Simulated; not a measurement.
Zr2Ni as a strained film

Level of theory: DFT PBEsol, scalar-relativistic, plane waves, PAW. (420 eV cutoff, 6×6×8 k-mesh, Gaussian smearing of 0.10 eV, no spin polarisation)

Starting point, cell and atoms relaxed:

```
CELL_PARAMETERS angstrom
6.42128 0.00000 0.00000
0.00000 6.42128 0.00000
0.00000 0.00000 5.14745
ATOMIC_POSITIONS crystal
Zr 0.16311 0.66311 0.00000
Zr 0.83689 0.66311 0.50000
Zr 0.83689 0.33689 0.00000
Zr 0.16311 0.33689 0.50000
Zr 0.66311 0.16311 0.50000
Zr 0.33689 0.16311 0.00000
Zr 0.33689 0.83689 0.50000
Zr 0.66311 0.83689 0.00000
Ni 0.00000 0.00000 0.25000
Ni 0.00000 0.00000 0.75000
Ni 0.50000 0.50000 0.75000
Ni 0.50000 0.50000 0.25000
```

The a-b plane is strained alike in both directions, as on a substrate, while c and the atoms relax within the symmetry that the strain leaves. Stress is positive in compression; energies are free energies at the smearing used, per atom. In a metal the modulus and the response of c depend on the k mesh and the smearing, and in simple metals such as Al they can be off by tens of per cent.

```tsv
strain (%)	c (Å)	σ in plane (GPa)	ΔE (meV/atom)
-1.0	5.2031	2.11	2.34
+0.0	5.1475	-0.01	0.00
+1.0	5.0891	-1.93	2.07
```

**Question.** Get the biaxial modulus twice, from the stresses and from the energies of the innermost pair.

**Answer.** From stress: M = −Δσ/Δε = (2.11 − (-1.93)) / 0.020 = 202 GPa. Two in-plane directions each store σε/2, so the energy density is Mε²: M = (mean ΔE)/(V ε²) = 2.21 meV / (17.687 Å³ × 0.010²) × 0.16022 GPa Å³/meV = 200 GPa. The two agree.

**Question.** How does c respond, and up to what thickness can a film with 1 % or 2 % misfit stay coherent on a thick substrate?

**Answer.** c answers with ε_c = −1.11 ε. In an isotropic solid that ratio is 2ν/(1 − ν), so ν = r/(2 + r) = 0.36. A film of thickness h stores Mε²h per area, 20.2 mJ/m² per nm at 1 %. The Matthews–Blakeslee balance for pure edge misfit dislocations, h = b/(8πf(1 + ν)) × (ln(h/b) + 1), with b taken as the in-plane vector a = 6.42 Å, solved by iteration, gives 6.1 nm at f = 1 % and 2.0 nm at 2 %. This is an isotropic estimate in which the moduli cancel; the real Burgers vector, glide system, anisotropy and slow kinetics can shift it by a factor of a few, mostly upward.

Wall-clock times with 12 atoms in the input, where recorded: PBEsol single point, 51 s; PBEsol cell relaxation (2 runs), 6.7 min each. They ran on one thread of Arm Neoverse V2. Launch command: `dft run input.yaml --threads 1 --pin off --max-ram 2560MiB --backend cpu --events-out ev --progress --plain --runs-dir out`. Each time covers all that its run computed. The hosts were shared with other jobs. The program was a development build.
